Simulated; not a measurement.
Geometry optimisation: input, command and trajectory.

```yaml
crystal:
  lattice:
    - [4.2807578388, 0.0, 0.0]
    - [0.0, 4.2807578388, 0.0]
    - [0.0, 0.0, 4.5661416947]
  atoms:
    - { symbol: K, position: [0.0, 0.0, 0.0] }
    - { symbol: Cd, position: [0.5, 0.5, 0.5] }
    - { symbol: F, position: [0.0, 0.5, 0.5] }
    - { symbol: F, position: [0.5, 0.0, 0.5] }
    - { symbol: F, position: [0.5, 0.5, 0.0] }
basis:
  ecutwfc: 420
kpoints:
  mp_grid: { grid: [6, 6, 6] }
hamiltonian:
  xc: pbe
scf:
  occupations: { method: gaussian, width: 0.02 }
output:
  forces: true
  stress: true
  eigenvalues: true
relax:
  adjacent_minimum: "off"
  f_tol: 0.008
  max_steps: 40
  cell: { stress_tol: 0.015, fix: [a, b, gamma] }
```

```bash
dft run input.yaml --threads 1 --pin off --max-ram 2560MiB --backend cpu --events-out ev --progress --plain --runs-dir out
```

Computed with DFT PBE, scalar-relativistic, plane waves, PAW.

Of 6 frames 5 are shown, positions in Å and forces in eV/Å; the SCF threshold varies from step to step. Steps run on the plane waves of an earlier cell, with a Pulay correction in the pressure. The basis is chosen afresh for the last frame, the zero of the energies, and at times for earlier ones too; energy and pressure step there, also at an unchanged geometry.

```xyz
5
Lattice="4.2808 0.0000 0.0000 0.0000 4.2808 0.0000 0.0000 0.0000 4.5661" Properties=species:S:1:pos:R:3:forces:R:3 pbc="T T T" step=1 free_energy_over_end_meV_per_atom=0.07 pressure_GPa=4.19
K     0.0000    0.0000    0.0000    0.0000    0.0000    0.0000
Cd    2.1404    2.1404    2.2831    0.0000    0.0000    0.0000
F     0.0000    2.1404    2.2831    0.0000    0.0000    0.0000
F     2.1404    0.0000    2.2831    0.0000    0.0000    0.0000
F     2.1404    2.1404    0.0000    0.0000    0.0000    0.0000
5
Lattice="4.2808 0.0000 0.0000 0.0000 4.2808 0.0000 0.0000 0.0000 4.5756" Properties=species:S:1:pos:R:3:forces:R:3 pbc="T T T" step=2 free_energy_over_end_meV_per_atom=0.12 pressure_GPa=4.06
K     0.0000    0.0000    0.0000    0.0000    0.0000    0.0000
Cd    2.1404    2.1404    2.2878    0.0000    0.0000    0.0000
F     0.0000    2.1404    2.2878    0.0000    0.0000    0.0000
F     2.1404    0.0000    2.2878    0.0000    0.0000    0.0000
F     2.1404    2.1404    0.0000    0.0000    0.0000    0.0000
5
Lattice="4.2808 0.0000 0.0000 0.0000 4.2808 0.0000 0.0000 0.0000 4.5812" Properties=species:S:1:pos:R:3:forces:R:3 pbc="T T T" step=3 free_energy_over_end_meV_per_atom=0.17 pressure_GPa=3.98
K     0.0000    0.0000    0.0000    0.0000    0.0000    0.0000
Cd    2.1404    2.1404    2.2906    0.0000    0.0000    0.0000
F     0.0000    2.1404    2.2906    0.0000    0.0000    0.0000
F     2.1404    0.0000    2.2906    0.0000    0.0000    0.0000
F     2.1404    2.1404    0.0000    0.0000    0.0000    0.0000
5
Lattice="4.2808 0.0000 0.0000 0.0000 4.2808 0.0000 0.0000 0.0000 4.5812" Properties=species:S:1:pos:R:3:forces:R:3 pbc="T T T" step=4 free_energy_over_end_meV_per_atom=0.00 pressure_GPa=4.00
K     0.0000    0.0000    0.0000    0.0000    0.0000    0.0000
Cd    2.1404    2.1404    2.2906    0.0000    0.0000    0.0000
F     0.0000    2.1404    2.2906    0.0000    0.0000    0.0000
F     2.1404    0.0000    2.2906    0.0000    0.0000    0.0000
F     2.1404    2.1404    0.0000    0.0000    0.0000    0.0000
5
Lattice="4.2808 0.0000 0.0000 0.0000 4.2808 0.0000 0.0000 0.0000 4.5828" Properties=species:S:1:pos:R:3:forces:R:3 pbc="T T T" step=6 free_energy_over_end_meV_per_atom=0.00 pressure_GPa=3.98
K     0.0000    0.0000    0.0000    0.0000    0.0000    0.0000
Cd    2.1404    2.1404    2.2914    0.0000    0.0000    0.0000
F     0.0000    2.1404    2.2914    0.0000    0.0000    0.0000
F     2.1404    0.0000    2.2914    0.0000    0.0000    0.0000
F     2.1404    2.1404    0.0000    0.0000    0.0000    0.0000
```

Time: 34 s on 1 thread of Arm Neoverse V2, on a shared host, peak memory 0.38 GiB.